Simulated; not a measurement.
Input and command of a calculation (plane waves; scalar-relativistic PAW potentials unless the input names others):

```yaml
crystal:
  lattice:
    - [4.9067550303, 0.0, 0.0185107518]
    - [0.0, 3.3725437332, 0.0]
    - [-1.1176357993, 0.0, 8.6087409989]
  atoms:
    - { symbol: Ti, position: [0.2840218315, 0.25, 0.1549283133] }
    - { symbol: Ti, position: [0.7159781685, 0.75, 0.8450716867] }
    - { symbol: S, position: [0.4653345036, 0.25, 0.6749763385] }
    - { symbol: S, position: [0.5346654964, 0.75, 0.3250236615] }
    - { symbol: S, position: [0.7620195294, 0.25, 0.0517602058] }
    - { symbol: S, position: [0.2379804706, 0.75, 0.9482397942] }
    - { symbol: S, position: [0.8821599107, 0.25, 0.6691594313] }
    - { symbol: S, position: [0.1178400893, 0.75, 0.3308405687] }
basis:
  ecutwfc: 420
kpoints:
  mp_grid: { grid: [6, 10, 4] }
hamiltonian:
  xc: pbe
  dispersion: d3bj
scf:
  occupations: { method: gaussian, width: 0.01 }
  max_iter: 1
output:
  forces: true
  eigenvalues: true
  stress: true
```

```bash
dft run input.yaml --threads 2 --pin off --max-ram 5120MiB --backend cpu --events-out ev --progress --plain --runs-dir out
```

Abridged log:
```
Basis set: ecut = 420 eV, 2809 PW (Γ), exchange–correlation on 72×48×120 points (8 copies of the dense FFT grid, shifted against one another)
Bands: 38, of which v1, the nominal top of the filled ones, is band 30 counted from 1 (29 counted from 0)
Symmetry: 4 space group operations
k-points: 84 of 240
SCF iter   1: F=—  HF=-10422.588138 eV  |F-HF|=—  |Δ(HF+E_count)|=         —  Δρ=5.62e-3  dr2=1.20e-1  ethr=1.77e-3  ⟨swp⟩=4.9  Hψ=30493  notcnv=0
```

Task: What is wrong with this input?

Result: The fault is too few SCF iterations (scf.max_iter: not typed → 1, the first being the value of the sound run). Setting it back cures it. The log, from which this was withheld above, says: «Error: did not converge after 1 iterations: dr2 = 1.20e-1 (threshold 1.00e-7), under the density mixer `msr1`, which `scf.mixing.algorithm: auto` chose by the deck's other keys (type `scf.mixing.algorithm: msr1` to keep it); raise `scf.max_iter`, which need not help a stalled SCF, or adjust the mixing (`scf.mixing`) or, under a smearing, its width (`scf.occupations.width` …» The run stopped without converging. A reference run on usual settings, whose relaxation ended at this geometry, converged, and the end of its own relaxation has pressure 0.01 GPa, largest force 0.005 eV/Å, gap on the mesh 0.24 eV.

Time: 5.3 s on 2 threads of Intel(R) Xeon(R) Platinum 8375C CPU @ 2.90GHz (Ice Lake) (shared host), peak memory 0.64 GiB.